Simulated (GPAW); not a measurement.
Crystal: SiO2.

```
Si O
1.0
     3.97557    2.29530    2.61654
    -3.97557    2.29530    2.61654
     0.00000   -4.59060    2.61654
Si O
3 6
Direct
  0.28433 0.50000 0.71567
  0.50000 0.71567 0.28433
  0.71567 0.28433 0.50000
  0.33352 0.66648 0.00000
  0.66648 0.00000 0.33352
  0.00000 0.33352 0.66648
  0.69051 0.50000 0.30949
  0.50000 0.30949 0.69051
  0.30949 0.69051 0.50000
```

The cell comes from a database or a generator and needn't be the stable form of this composition.

Base run:

| Property | Result |
| --- | --- |
| Program | GPAW 26.7.0 |
| Functional | vdW-DF2 |
| Potentials or basis | GPAW PAW data sets (gpaw-data 1.2.1) |
| Cutoff | 800 eV |
| Basis | pw |
| k mesh | 4 × 4 × 4 |
| Occupations | fermi-dirac, width 0.05 eV |
| Spin | no spin polarisation |

Its results: band gap on the k mesh 5.26 eV, direct; largest force 0.754 eV/Å.

Question: After a change of settings the same cell gave: band gap on the k mesh 5.76 eV, direct; largest force 0.721 eV/Å. Which change was it?
A. functional from vdW-DF2 to optB88-vdW
B. functional from vdW-DF2 to revPBE; potentials or basis from GPAW PAW data sets (gpaw-data 1.2.1) to the program's PAW data sets (release 1.2.1) made for this functional
C. functional from vdW-DF2 to LDA; potentials or basis from GPAW PAW data sets (gpaw-data 1.2.1) to the program's PAW data sets (release 1.2.1) made for this functional
D. functional from vdW-DF2 to PBE

Answer: D.

Caveats: the PAW data sets were made with another functional, which shifts forces and pressure a little (some runs).

Timing: 9 timed runs behind this (inputs of 9 atoms) took 63 s to 8.8 min of wall time each (median 73 s), on one thread of Arm Neoverse V2. Of these: optB88-vdW single point, 63 s; LDA single point, 72 s; PBE single point, 73 s; revPBE single point, 73 s; vdW-DF2 single point, 76 s. Each time covers all that its run computed. The hosts were shared with other jobs, which can slow a run.
